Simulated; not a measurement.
# ZnCdSe2: the effect of exact exchange

ZnCdSe2:

```
CELL_PARAMETERS angstrom
4.15045 0.00000 0.00000
0.00000 4.15045 0.00000
0.00000 0.00000 5.96197
ATOMIC_POSITIONS crystal
Cd 0.00000 0.00000 0.00000
Se 0.50000 0.00000 0.27392
Se 0.00000 0.50000 0.72608
Zn 0.50000 0.50000 0.50000
```

The cell comes from a database or a generator and needn't be the stable form of this composition.

Alike in all runs:

| Property | Result |
| --- | --- |
| Program | unnamed code |
| Task | single point |
| Functional | HSE06 form with a typed share of exact exchange |
| Potentials or basis | built-in PAW |
| Cutoff | 420 eV (not typed: the program's choice for these potentials) |
| k mesh | 4 × 4 × 3 |
| Occupations | fermi-dirac, width 0.05 eV |
| Spin | no spin polarisation |

```tsv
exact exchange	gap on the mesh (eV)	pressure (GPa)	largest force (eV/Å)
0.25	1.82	0.6	0.10
0.3	?	?	?
0.4	2.50	0.1	0.13
0.5	2.97	-0.3	0.16
```

Question: What does the run with exact exchange 0.3 give?

Answer: gap on the mesh 2.04 eV; pressure 0.4 GPa; largest force 0.11 eV/Å.

Worked out: A straight line through the other rows of the gap on the mesh, of slope 4.59 eV per unit of exact exchange, gives 2.05 eV, against the run's 2.04. A straight line through the other rows of the pressure, of slope -3.58 GPa per unit of exact exchange, gives 0.4 GPa, against the run's 0.4. A straight line through the other rows of the largest force, of slope 0.237 eV/Å per unit of exact exchange, gives 0.11 eV/Å, against the run's 0.11.

Caveats: odd divisions of the mesh miss points on the zone boundary, where band edges often lie, so the gap on the mesh can be too wide; the PAW data sets come from PBE, with cores solved anew for the run's functional, which leaves a small shift of forces and pressure; the thresholds are loose for stress.

Run times: 4 timed runs behind this (inputs of 4 atoms) took 62 to 86 s of wall time each, on 2 threads of Intel Xeon at 2.7 GHz. Launch command: `dft run input.yaml --threads 2 --pin off --max-ram 5632MiB --backend cpu --events-out ev --progress --plain --runs-dir out`. The hosts were shared, and the program was a development build.
